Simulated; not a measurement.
SnS:

```
Sn S
1.0
    11.20000    0.00000    0.00000
     0.00000    3.98700    0.00000
     0.00000    0.00000    4.33400
Sn S
4 4
Direct
  0.88060 0.75000 0.88020
  0.61940 0.25000 0.38020
  0.38060 0.75000 0.61980
  0.11940 0.25000 0.11980
  0.14920 0.75000 0.52070
  0.35080 0.25000 0.02070
  0.64920 0.75000 0.97930
  0.85080 0.25000 0.47930
```

Base run:

* Program: an electronic-structure code
* Functional: revPBE
* Potentials or basis: built-in PAW
* Cutoff: 420 eV (not typed: the program's choice for these potentials)
* k mesh: 3 × 7 × 6
* Occupations: fermi-dirac, width 0.05 eV
* Spin: no spin polarisation

Its results: band gap on the k mesh 0.97 eV, indirect (least direct gap 1.05 eV); pressure 3.6 GPa; largest force 0.165 eV/Å.

**Question.** The run is repeated on the same cell with these changes: functional from revPBE to PBE. What comes out?

**Answer.** Band gap on the k mesh 0.95 eV, indirect (least direct gap 1.02 eV); pressure 2.3 GPa; largest force 0.129 eV/Å.

PBE binds more tightly than revPBE, so the same cell stands under less pressure.

Caveats: the k mesh misses the band edges, so the gap on the mesh is wider than the one along the path; spin-orbit coupling is left out, which moves the levels of the heavy elements; the PAW data sets come from PBE, with cores solved anew for the run's functional, which leaves a small shift of forces and pressure (some runs).

Wall-clock times with 8 atoms in the input: PBE band structure, 38 s; revPBE band structure, 41 s. They ran on 2 threads of Arm Neoverse V1. Launch command: `dft run input.yaml --threads 2 --pin off --max-ram 5120MiB --backend cpu --events-out ev --progress --plain --runs-dir out`. The times give a sense of scale, and aren't a controlled comparison. The hosts were shared with other jobs. The program was a development build.
